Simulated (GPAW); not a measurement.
The system is CsAu.

```
CELL_PARAMETERS angstrom
4.25800 0.00000 0.00000
0.00000 4.25800 0.00000
0.00000 0.00000 4.25800
ATOMIC_POSITIONS crystal
Au 0.00000 0.00000 0.00000
Cs 0.50000 0.50000 0.50000
```

Base run:

- Program: GPAW 26.7.0
- Functional: r2SCAN
- Potentials or basis: GPAW PAW data sets (gpaw-data 1.2.1)
- Cutoff: 600 eV
- Basis: pw
- k mesh: 6 × 6 × 6
- Occupations: fermi-dirac, width 0.05 eV
- Spin: no spin polarisation

Its results: band gap on the k mesh 1.25 eV, indirect (least direct gap 1.79 eV); pressure 0.3 GPa.

Task: The run is repeated on the same cell with these changes: functional from r2SCAN to LDA; potentials or basis from GPAW PAW data sets (gpaw-data 1.2.1) to the program's PAW data sets (release 1.2.1) made for this functional. What comes out?

Result: Band gap on the k mesh 0.83 eV, indirect (least direct gap 1.50 eV); pressure -2.0 GPa.

Caveats: with these Cu and Au data sets, volumes or pressures lay over 1.5 % or 2 GPa off other programs in two to four cells of ten; spin-orbit coupling is left out, which moves the levels of the heavy elements; the PAW data sets were made with another functional, which shifts forces and pressure a little (some runs).

Not every run made on this cell is shown here.

Wall-clock times with 2 atoms in the input: LDA band structure, 2.4 min; r2SCAN band structure, 6.2 min. They ran on one thread of Intel Xeon at 2.5 GHz (Skylake/Cascade Lake). This isn't a like-for-like benchmark. The hosts were shared with other jobs, which can slow a run.
